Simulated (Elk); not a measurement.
Compton profiles of LiBr (Fm-3m)

```
CELL_PARAMETERS angstrom
0.00000 2.75065 2.75065
2.75065 0.00000 2.75065
2.75065 2.75065 0.00000
ATOMIC_POSITIONS crystal
Li 0.00000 0.00000 0.00000
Br 0.50000 0.50000 0.50000
```

Level of theory, where no other is named: LDA, all-electron APW+lo in Elk 11.2.3 with local patches, scalar-relativistic. k mesh 8×8×8, Fermi-Dirac smearing of 0.027 eV, RKmax 7.5. Cell and positions are as listed in the database, not relaxed.

The momentum density of the 20 electrons in bands (cores left out) is summed up to 8 bohr⁻¹ and integrated over planes: J(p) = ∬ ρ(p) d²p⊥, in electrons a cell per bohr⁻¹, impulse approximation, no correlation correction.

(1) What are the directional profiles (Cartesian directions)?

(2) How many electrons have |p| along the first direction under 4 bohr⁻¹, and how large is the anisotropy?

Answers

(1) 

```csv
p (bohr⁻¹),J[100],J[110],J[111]
0.00,6.474,6.511,6.531
0.25,6.210,6.264,6.249
0.50,5.328,5.247,5.340
0.75,3.945,3.979,3.855
1.00,2.547,2.504,2.516
1.25,1.790,1.796,1.824
1.50,1.474,1.500,1.495
1.75,1.305,1.312,1.303
2.00,1.184,1.176,1.178
2.25,1.082,1.082,1.082
2.50,0.998,0.997,0.995
2.75,0.914,0.908,0.910
3.00,0.824,0.824,0.826
3.25,0.740,0.747,0.744
3.50,0.664,0.666,0.665
3.75,0.594,0.589,0.591
4.00,0.524,0.522,0.522
```

(2) Twice the area under J[100] is 16.55 (the cutoff trims the planes, and the coarse grid in p adds an error of a per cent or so) of 20; the rest lies at higher momentum, in the tails that orthogonality to the cores and any tightly bound shells give, or beyond the cutoff. Against J[100], the largest difference is J[111] − J[100] near p = 0.75, -0.091, or -1.4 % of J(0).

Keep in mind: this read-out of Elk was held against a second program or published values on a few crystals only; momentum cutoff trims the tails of tight shells.

Run time: the Elk run behind this (2 atoms in its input, one SCF iteration) took 46 s of wall time on one thread of Arm Neoverse V2. The command was `OMP_NUM_THREADS=1 elk`. The host was shared with other jobs.
